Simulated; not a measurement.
The system is Cu3N.

```
Cu N
1.0
     3.80700    0.00000    0.00000
     0.00000    3.80700    0.00000
     0.00000    0.00000    3.80700
Cu N
3 1
Direct
  0.00000 0.00000 0.50000
  0.00000 0.50000 0.00000
  0.50000 0.00000 0.00000
  0.00000 0.00000 0.00000
```

Program: an electronic-structure code. Alike in all runs: task band structure; potentials or basis all-electron LAPW, scalar-relativistic; no spin polarisation; cell as given; k mesh 7 × 7 × 7; smearing fermi-dirac 0.05 eV; basis error allowed 0.002 eV/atom.

Task: Order these runs on this cell by their pressure, lowest first.
A. level PBE; cutoff (eV) 411
B. level PBEsol; cutoff (eV) 410
C. level r2SCAN; cutoff (eV) 411
D. level LDA; cutoff (eV) 411

Result: D (-8.7 GPa), B (-4.2 GPa), C (-2.0 GPa), A (1.8 GPa).

Cost: 4 timed runs behind this (inputs of 4 atoms) needed 16 to 19 s of wall time each, on 2 threads of Arm Neoverse V2. The hosts were shared with other jobs. The program was a development build.
